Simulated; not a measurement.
The system is CaCl2.

```
CELL_PARAMETERS angstrom
6.40524 0.00000 0.00000
0.00000 6.40524 0.00000
0.00000 0.00000 4.18433
ATOMIC_POSITIONS crystal
Ca 0.00000 0.00000 0.00000
Ca 0.50000 0.50000 0.50000
Cl 0.19680 0.80320 0.50000
Cl 0.30320 0.30320 0.00000
Cl 0.80320 0.19680 0.50000
Cl 0.69680 0.69680 0.00000
```

The cell comes from a database or a generator and needn't be the stable form of this composition.

Base run:

- Program: an electronic-structure code
- Functional: PBEsol
- Potentials or basis: built-in PAW
- Cutoff: 420 eV
- Density cutoff: 1680 eV
- k mesh: 4 × 4 × 7
- Occupations: fermi-dirac, width 0.05 eV
- Spin: no spin polarisation

Its results: band gap on the k mesh 5.23 eV, direct; pressure -1.1 GPa; largest force 0.054 eV/Å.

Task: The run is repeated on the same cell with these changes: functional from PBEsol to r2SCAN; cutoff from 420 eV to 500 eV; density cutoff from 1680 eV to 2000 eV. What comes out?

Result: Band gap on the k mesh 5.92 eV, direct; pressure -0.2 GPa; largest force 0.003 eV/Å.

r2SCAN gives the wider gap, since meta-GGAs in the generalised Kohn-Sham scheme recover part of the derivative discontinuity.

Caveats: the PAW data sets come from PBE, with cores solved anew for the run's functional, which leaves a small shift of forces and pressure.

Not every run made on this cell is shown here.

Wall times with 6 atoms in the input: PBEsol band structure, 47 s; r2SCAN band structure, 92 s. They ran on 2 threads of Intel Xeon at 2.5 GHz (Skylake/Cascade Lake). Launch command: `dft run input.yaml --threads 2 --pin off --max-ram 5632MiB --backend cpu --events-out ev --progress --plain --runs-dir out`. Each time covers all that its run computed. The hosts were shared with other jobs. The program was a development build.
